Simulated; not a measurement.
## Calculated with an electronic-structure code: Sr2RuO4, relaxation

Launch command:

```bash
dft run input.yaml --threads 1 --pin off --max-ram 2560MiB --backend cpu --events-out ev --progress --plain --runs-dir out
```

Input:

```yaml
crystal:
  lattice:
    - [0.0, 3.837445, 0.0]
    - [3.837445, 0.0, 0.0]
    - [1.918723, 1.918723, -6.326819]
  atoms:
    - { symbol: Sr, position: [0.14684, 0.14684, 0.70632] }
    - { symbol: Sr, position: [0.85316, 0.85316, 0.29368] }
    - { symbol: Ru, position: [0.5, 0.5, 0.0] }
    - { symbol: O, position: [0.5, 0.0, 0.0] }
    - { symbol: O, position: [0.0, 0.5, 0.0] }
    - { symbol: O, position: [0.3381, 0.3381, 0.3238] }
    - { symbol: O, position: [0.6619, 0.6619, 0.6762] }
  symmetry: { tolerance: 0.0003 }
kpoints:
  mp_grid: { grid: [5, 5, 5], shift: [0, 0, 0] }
magnetization:
  spin_polarized: false
scf:
  occupations: { method: fermi_dirac }
  max_iter: 3
hamiltonian:
  pseudopotentials: { kind: paw }
  xc: pbe
basis:
  ecutwfc: 420
output:
  forces: true
  stress: true
  eigenvalues: true
relax:
  max_steps: 40
  cell: {}
```

Origin of the cell: a database entry, scaled a little.

The smearing width isn't typed, so it takes its default of 0.1 eV.

Output (shortened):

```
The last accepted step is kept in <dir> (removed where the run ends without a failure and the disk answers)
Pseudopotentials: kind: paw
Pseudopotential: Sr, paw, valence charge 10, recommended cutoff 420 eV (normal), Sr.paw
Pseudopotential: Ru, paw, valence charge 16, recommended cutoff 420 eV (normal), Ru.paw
Pseudopotential: O, paw, valence charge 6, recommended cutoff 420 eV (normal), O.paw
Functional definition: PBE
  exchange = pbe_x(kappa = kappa, mu = beta*pi^2/3)
  correlation = pbe_c(beta = beta)
Crystal: 7 atoms, lattice volume = 93.169 Å³
Basis set: ecut = 420 eV, 1841 PW (Γ), exchange–correlation on 54×54×96 points (8 copies of the dense FFT grid, shifted against one another)
Bands: 37, of which v1, the nominal top of the filled ones, is band 30 counted from 1 (29 counted from 0)
Symmetry: 16 space group operations
[… 8 lines left out …]
Initial density: superposition of atomic densities (neutral atoms: chi_scale 0, normalization atom), corrected by the library's trained network
Functional: x = pbe(κ = 0.804, μ = 0.219515), c = pbe(β = 0.066725)
SCF iter   1: F=—  HF=-15241.590723 eV  Δρ=5.38e-3  dr2=9.27e-3
SCF iter   2: F=—  HF=-15241.592154 eV  Δρ=5.23e-3  dr2=8.50e-3
SCF iter   3: F=—  HF=-15241.589783 eV  Δρ=3.88e-4  dr2=6.86e-5
Error: did not converge after 3 iterations: dr2 = 6.86e-5 (threshold 1.00e-7), under the density mixer `msr1`, which `scf.mixing.algorithm: auto` chose by the deck's other keys (type `scf.mixing.algorithm: msr1` to keep it); […]
```

**Question.** Why did it fail?

**Answer.** It holds too few SCF iterations: `scf.max_iter` typed as 3. The run did not converge.

The run took 3.9 s on 1 thread of Arm Neoverse V2, on a shared host, peak memory 0.34 GiB, from the program's own first density.
